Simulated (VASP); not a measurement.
MgO2, 12 atoms in the cell. The structure is cubic, space group Pa-3 (No. 205). Conventional cell: a = 4.829 Å, b = 4.829 Å, c = 4.829 Å, α = 90.00°, β = 90.00°, γ = 90.00°. Around Mg (site symmetry -3) lie 6 O at 2.07 Å. O (site symmetry 3) is surrounded by 1 O at 1.50 Å. The cell is a database's computed one.

| Item | Value |
| --- | --- |
| Program | VASP 6.6.1 |
| Task | relaxation of cell and atoms |
| Functional | PW91 |
| Potentials or basis | VASP PAW PBE potentials, release 64 (Mg, O) |
| Cutoff | 600 eV |
| k mesh | 6 × 6 × 6 |
| Occupations | fermi-dirac, width 0.05 eV |
| Spin | no spin polarisation |
| Further INCAR settings | ALGO = Normal; EDIFF = 1e-07; IBRION = 2; EDIFFG = -0.02; NSW = 40; ISIF = 3 |

Potentials or basis: VASP PAW PBE potentials, release 64 (Mg, O).

Run with:

```sh
$ cat potpaw_PBE.64/Mg/POTCAR potpaw_PBE.64/O/POTCAR > POTCAR
$ mpirun -np 1 vasp_std > vasp.out
```

Hardware: 1 thread of AMD EPYC 7R43 64-Core Processor (Zen 3), on a shared host.

Question: Estimate the wall time of this run.

Answer: It took 11 min on 1 thread of AMD EPYC 7R43 64-Core Processor (Zen 3), with other jobs on the host, peak memory 0.25 GiB. Counts: scf iterations 49, k points 24, ion steps 5.
